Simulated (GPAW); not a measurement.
Runs of GPAW 26.7.0 on TaS2. Symmetry: P-3m1, No. 164, trigonal system. The conventional cell has a = 3.350 Å, b = 3.350 Å, c = 5.860 Å, α = 90.00°, β = 90.00°, γ = 120.00°. Ta (site symmetry -3m) has 6 S at 2.43 Å as nearest neighbours. S (site symmetry 3m) is surrounded by 3 Ta at 2.43 Å. 

```csv
task,level,potentials or basis,spin,cell,cutoff (eV),maxiter,band path,band points,spin axis theta (degrees),spin axis phi (degrees),other keys,gap on the mesh (eV),pressure (GPa),relaxed volume (Å³/atom),largest force (eV/Å)
band structure,PBEsol,"PAW data sets generated in the run's folder for this functional, pw","SOC, no magnetisation",as given,600,150,"GMKGALHA,LM,KH",80,90,45,-,-,4.6,-,1.01
single point,PBE,"GPAW PAW data sets (gpaw-data 1.2.1), pw",off,as given,700,60,-,-,-,-,"several, not listed",none,9.4,-,1.25
relaxation of cell and atoms,SOGGA,"PAW data sets generated in the run's folder for this functional, pw",off,relaxed,600,150,-,-,-,-,-,none,0.0,(b),-
relaxation of cell and atoms,PBEsol+D3,"PAW data sets generated in the run's folder for this functional, pw",off,relaxed,600,150,-,-,-,-,-,none,0.0,(a),-
```

Alike in all rows: k mesh 7 × 7 × 4; smearing fermi-dirac 0.05 eV.

Task: Fill in the values left out.

Result: (a) 17.74; (b) 18.54.

Caveats: this functional lacks dispersion, which binds the layers, so the pressure and a relaxed spacing across them are unreliable (some runs); the real-space grid changes only in steps as the cell moves (some runs); spin-orbit coupling was added after a scalar SCF, so levels and gaps hold it while energy, forces, pressure and moments don't (some runs); this program's spin-orbit splittings come out too wide for heavy elements (some runs); forces of over 1 eV/Å show positions far from the minimum, so gaps and moduli don't describe the material at rest (some runs).

A k mesh can miss the band edges, and rows without SOC leave out spin-orbit coupling on Ta.

A gap of «none» marks a metal or a gap under the smearing width.

Wall times with 3 atoms in the input: PBE single point, 35 s; PBEsol band structure, 74 s; PBEsol+D3 cell relaxation, 4.1 min; SOGGA cell relaxation, 5 min. They ran on one thread of Intel Xeon Platinum 8259CL (Skylake/Cascade Lake). The times give a sense of scale, and aren't a controlled comparison. The hosts were shared with other jobs.
